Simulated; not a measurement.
CuF2:

```
Cu F
1.0
     3.74701    0.00000    0.00000
     0.00000    3.74701    0.00000
     0.00000    0.00000    3.60731
Cu F
1 2
Direct
  0.00000 0.00000 0.00000
  0.00000 0.50000 0.00000
  0.50000 0.00000 0.00000
```

The cell comes from a database or a generator and needn't be the stable form of this composition.

Base run:

```yaml
Program: an electronic-structure code
Functional: LDA
Potentials_or_basis: built-in PAW
Cutoff: "420 eV (not typed: the program's choice for these potentials)"
k_mesh: 7 × 7 × 7
Occupations: fermi-dirac, width 0.05 eV
Spin: no spin polarisation
```

Its results: band gap on the k mesh none (metal or under the smearing width); pressure -6.9 GPa.

Q: The run is repeated on the same cell with these changes: functional from LDA to r2SCAN; cutoff from 420 eV (not typed: the program's choice for these potentials) to 500 eV (not typed: the program's choice for these potentials). What comes out?

A: Band gap on the k mesh none (metal or under the smearing width); pressure -3.3 GPa.

Caveats: an odd number of electrons without spin polarisation forces a metal; a magnetic or distorted state may lie lower; the run has no spin polarisation; semilocal functionals often make such compounds metallic where correlation or magnetic order opens a gap, which also shifts bond lengths; the PAW data sets come from PBE, with cores solved anew for the run's functional, which leaves a small shift of forces and pressure.

Wall times with 3 atoms in the input: LDA band structure, 3.7 s; r2SCAN band structure, 6.7 s. They ran on 2 threads of AMD EPYC 7R43 (Zen 3). Launch command: `dft run input.yaml --threads 2 --pin off --max-ram 5632MiB --backend cpu --events-out ev --progress --plain --runs-dir out`. This isn't a like-for-like benchmark. The hosts were shared with other jobs. The program was a development build.
